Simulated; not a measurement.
# How much do the gradients of KRb2ScF6 depend on the method?

Cell: a computed structure from the Materials Project (it need not be an observed phase).

Space group P2_1/c (No. 14); a = 6.3073, b = 6.3691, c = 10.9402 Å, β = 125.09°.

| site | Wyckoff | site symmetry | x | y | z |
| --- | --- | --- | --- | --- | --- |
| K | 2d | -1 | 0.5000 | 0.0000 | 0.5000 |
| Rb | 4e | 1 | 0.7567 | 0.5336 | 0.7499 |
| Sc | 2a | -1 | 0.0000 | 0.0000 | 0.0000 |
| F9 | 4e | 1 | 0.1406 | 0.2434 | 0.4601 |
| F13 | 4e | 1 | 0.7759 | 0.3154 | 0.5325 |
| F17 | 4e | 1 | 0.2880 | 0.0227 | 0.2198 |

One atom of each set is listed.

First run. Level of theory: DFT, PBE, plane waves and PAW, scalar-relativistic, 420 eV cutoff, Γ-centred 5×4×3 k-points, Fermi–Dirac smearing 0.02 eV.

| site | V_zz (10²¹ V/m²) | η |
| --- | --- | --- |
| K | 0.34 | 0.61 |
| Rb | -2.19 | 0.61 |
| Sc | 0.20 | 0.45 |
| F9 | 2.00 | 0.31 |
| F13 | 1.90 | 0.29 |
| F17 | 1.98 | 0.10 |

Second run. The same atoms and settings, except that the functional is r2SCAN and the cutoff is 500 eV.

Q: Given the first result, estimate the second.

A: 

| site | V_zz | η | change of V_zz |
| --- | --- | --- | --- |
| K | 0.35 | 0.60 | +0.01 |
| Rb | -2.32 | 0.62 | -0.13 |
| Sc | 0.20 | 0.41 | 0.00 |
| F9 | 1.81 | 0.37 | -0.19 |
| F13 | 1.71 | 0.36 | -0.19 |
| F17 | 1.79 | 0.11 | -0.19 |

The largest change of V_zz is on F13, from 1.90 to 1.71. In per cent, |V_zz| changes by +6 on Rb, -10 to -9 on F (all sites that start above 0.5).

Without spin–orbit coupling (the program notes it for Rb) the gradients can shift by some per cent, and by up to a factor of two, as the program warns.

Time and hardware: of two timed runs behind this (inputs of 20 atoms), the shorter needed 81 s of wall time and the longer 3.5 min, on one thread of Arm Neoverse V1. Launch command: `dft run input.yaml --threads 1 --pin off --max-ram 2560MiB --backend cpu --events-out ev --progress --plain --runs-dir out`. The hosts were shared, so the times are rough. The program was a development build.
